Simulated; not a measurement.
Runs of the unnamed code on KI. It takes space group Fm-3m (No. 225, cubic). The conventional cell has a = 7.066 Å, b = 7.066 Å, c = 7.066 Å, α = 90.00°, β = 90.00°, γ = 90.00°. Around I (site symmetry m-3m) lie 6 K at 3.53 Å. Around K (site symmetry m-3m) lie 6 I at 3.53 Å.

```csv
task,level,cell,smearing,gap on the mesh (eV),pressure (GPa)
single point,PBE,the cell as VASP's run set it,gaussian 0.1 eV,3.97,0.6
band structure,LDA,as given,fermi-dirac 0.05 eV,(a),-1.3
band structure,PBE,as given,fermi-dirac 0.05 eV,3.97,0.6
band structure,PBEsol,as given,fermi-dirac 0.05 eV,3.82,(b)
band structure,r2SCAN,as given,fermi-dirac 0.05 eV,4.61,0.1
```

Alike in all rows: potentials or basis all-electron LAPW, scalar-relativistic; no spin polarisation; k mesh 7 × 7 × 7; cutoff (eV) 116; basis error allowed 0.001 eV/atom.

Task: Fill in the values left out.

Result: (a) 3.60; (b) -0.3.

Caveats: spin-orbit coupling is left out, which moves the levels of the heavy elements; an odd mesh through Γ misses points on the zone boundary, where band edges often lie (some runs).

A k mesh can miss the band edges, and the runs leave out spin-orbit coupling on I.

Wall-clock times with 2 atoms in the input: PBE single point, 3.8 s; LDA band structure, 7.8 s; PBE band structure, 8.2 s; PBEsol band structure, 9 s; r2SCAN band structure, 10 s. They ran on one thread of Arm Neoverse V1 or Arm Neoverse V2. Each time covers all that its run computed. The hosts were shared, and the unnamed code was a development build.
